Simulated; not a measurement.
Wanted: the native input for a run.

```
Task                : single point
Functional          : PBE
Potentials or basis : built-in PAW
Cutoff              : 420 eV (not typed: the program's choice for these potentials)
k mesh              : 7 × 7 × 7
Occupations         : fermi-dirac, width 0.05 eV
Spin                : no spin polarisation
```

The system is ThTe.

```
Th Te
1.0
     3.83800    0.00000    0.00000
     0.00000    3.83800    0.00000
     0.00000    0.00000    3.79962
Th Te
1 1
Direct
  0.50000 0.50000 0.50000
  0.00000 0.00000 0.00000
```

The cell isn't the ideal one: strained by -1 %.

These files were run (other wordings do the same):

input.yaml

```yaml
crystal:
  lattice:
    - [3.838, 0.0, 0.0]
    - [0.0, 3.838, 0.0]
    - [0.0, 0.0, 3.79962]
  atoms:
    - { symbol: Th, position: [0.5, 0.5, 0.5] }
    - { symbol: Te, position: [0.0, 0.0, 0.0] }
hamiltonian:
  xc: pbe
  pseudopotentials: { kind: paw }
kpoints:
  mp_grid: { grid: [7, 7, 7] }
scf:
  occupations: { method: fermi_dirac, width: 0.05 }
output:
  forces: true
  stress: true
  eigenvalues: true
```

Potentials or basis: built-in PAW.

Run with:

```sh
$ dft run input.yaml --threads 2 --pin off --max-ram 5632MiB --backend cpu --events-out ev --progress --plain --runs-dir out
```

It gave:

```yaml
Pressure: 2.0 GPa
Band_gap_on_the_k_mesh: none (metal or under the smearing width)
```

Caveat: spin-orbit coupling is left out, which moves the levels of the heavy elements.

Run time: 1.4 s on 2 threads of Arm Neoverse V1, on a shared host, peak memory 0.35 GiB.
